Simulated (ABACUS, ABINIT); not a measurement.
This is a calculation of TiAu for ABINIT 10.8.3 (patched build). Atoms were shifted at random by some hundredths of an Å from the given cell, which wasn't relaxed again for these runs. 

run.abi

```
pp_dirpath "./"
pseudos "Au.upf, Ti.upf"

acell 3*1.0 Angstrom
rprim
     3.2540000000     0.0000000000     0.0000000000
     0.0000000000     3.2540000000     0.0000000000
     0.0000000000     0.0000000000     3.2540000000
ntypat 2
znucl 79 22
natom 2
typat 1 2
xred
     0.0042540000    -0.0137810000     0.0073940000
     0.5077300000     0.5028980000     0.5017560000
chkprim 0
chksymtnons 0
tolsym 1.0e-6

ecut 42.0

kptopt 1
ngkpt 8 8 8
nshiftk 1
shiftk 0.0 0.0 0.0

ixc -116133

nband 20
occopt 3
tsmear 0.05 eV

nstep 100
tolvrs 1.0e-10

iomode 3
prtwf 0
prteig 0
prtebands 0
prtden 1
prtvha 1
prtvclmb 1
prtpot 1
prtelf 1
```

Potentials or basis: PseudoDojo NC SR PBEsol v0.4.1 standard.

Launch:

```bash
$ abinit run.abi > log 2>&1
```

Question: Set up the same calculation for ABACUS 3.10.1. Potentials or basis there: PseudoDojo NC SR 0.4.1 PBEsol standard, plane waves, cutoff 1143 eV.

Answer: As run (cutoffs and basis follow the program's own potentials, and thresholds, step limits or extra output files can differ):

File INPUT:

```
INPUT_PARAMETERS
suffix              TiAu
calculation         scf
basis_type          pw
pseudo_dir          ./
symmetry            1
dft_functional      pbesol
ecutwfc             84
pseudo_rcut         7
nspin               1
nbands              20
ks_solver           dav
smearing_method     fd
smearing_sigma      0.00367493
scf_thr             1e-08
scf_nmax            100
mixing_type         broyden
mixing_beta         0.7
cal_force           1
cal_stress          1
kpar                4
```

File STRU:

```
ATOMIC_SPECIES
Au 196.9666 Au.upf
Ti 47.8670 Ti.upf

LATTICE_CONSTANT
1.8897261246

LATTICE_VECTORS
3.2540000000 0.0000000000 0.0000000000
0.0000000000 3.2540000000 0.0000000000
0.0000000000 0.0000000000 3.2540000000

ATOMIC_POSITIONS
Direct

Au
0.0
1
0.0042540000 -0.0137810000 0.0073940000 1 1 1

Ti
0.0
1
0.5077300000 0.5028980000 0.5017560000 1 1 1
```

The input KPT:

```
K_POINTS
0
Gamma
8 8 8 0 0 0
```

Potentials or basis: PseudoDojo NC SR 0.4.1 PBEsol standard, plane waves.

Command:

```sh
$ OMP_NUM_THREADS=1 mpirun -np 4 abacus > log
```

Both were run:

|  | ABINIT | ABACUS |
| --- | --- | --- |
| Pressure | -5.0 GPa | -5.0 GPa |
| Largest force | 0.135 eV/Å | 0.136 eV/Å |
| Energy over the undisturbed cell | 1.9 meV/atom | 1.9 meV/atom |

Pressure is positive in compression.

Wall time with 2 atoms in the input: PBEsol single point in ABINIT, 7.2 min on one thread of AMD EPYC 7R43 (Zen 3). The hosts were shared with other jobs, which can slow a run.
